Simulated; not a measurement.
# Run times of several calculations on GaN with vanadium replacing Ga

GaN with vanadium replacing Ga, neutral cell. Cell: 48 atoms, space group P1, a = 6.360 Å, b = 9.540 Å, c = 10.332 Å, α = 90.00°, β = 90.00°, γ = 120.00°.

All runs are DFT with the program on 4 threads of Arm Neoverse V1 (aarch64; 8 cores open to the job, memory cap 10.0 GiB, no GPU), a shared host.

Q: Rank the runs by wall time, shortest first.
A. single point at relaxed positions, PBE+U, collinear spin, 420 eV, 4×3×2 k-points, smearing 0.01 eV
B. relaxation of the ions, PBE, collinear spin, 420 eV, 4×3×2 k-points, smearing 0.01 eV
C. single point, PBE, collinear spin, 420 eV, 4×3×2 k-points, smearing 0.01 eV

A: C (5.6 min, 4.6 GiB), A (9 min, 5.3 GiB), B (17 min, 5.5 GiB).
